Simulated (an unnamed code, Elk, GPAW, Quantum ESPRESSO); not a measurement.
# Cu3Pt: programs and potentials compared

```
Pt Cu
1.0
     3.71000    0.00000    0.00000
     0.00000    3.71000    0.00000
     0.00000    0.00000    3.71000
Pt Cu
1 3
Direct
  0.00000 0.00000 0.00000
  0.50000 0.50000 0.00000
  0.50000 0.00000 0.50000
  0.00000 0.50000 0.50000
```

Alike in all runs: task equation of state; functional PBEsol; k mesh 7 × 7 × 7; occupations fermi-dirac, width 0.05 eV; no spin polarisation; no spin-orbit coupling.

| program and potentials | plane-wave cutoff (eV) | notes | equilibrium volume (Å³/atom) | bulk modulus (GPa) |
| --- | --- | --- | --- | --- |
| unnamed code, all-electron LAPW, scalar-relativistic | - | - | 12.34 | 197.8 |
| Quantum ESPRESSO, GBRV 1.5 PBEsol | 762 | - | ? | ? |
| GPAW, PAW data sets generated for this functional | 600 | this data set often lies off other programs | 12.45 | 193.2 |
| Elk, all-electron APW+lo, large basis | - | - | 12.34 | 197.4 |

Q: Estimate from the other rows what the run with Quantum ESPRESSO, GBRV 1.5 PBEsol gave.

A: Equilibrium volume 12.36 Å³/atom; bulk modulus 197.5 GPa. The other rows, which needn't bracket it: equilibrium volume 12.34 to 12.45; bulk modulus 193.2 to 197.8.

The unnamed code was a development build. The version of Quantum ESPRESSO was 7.5.
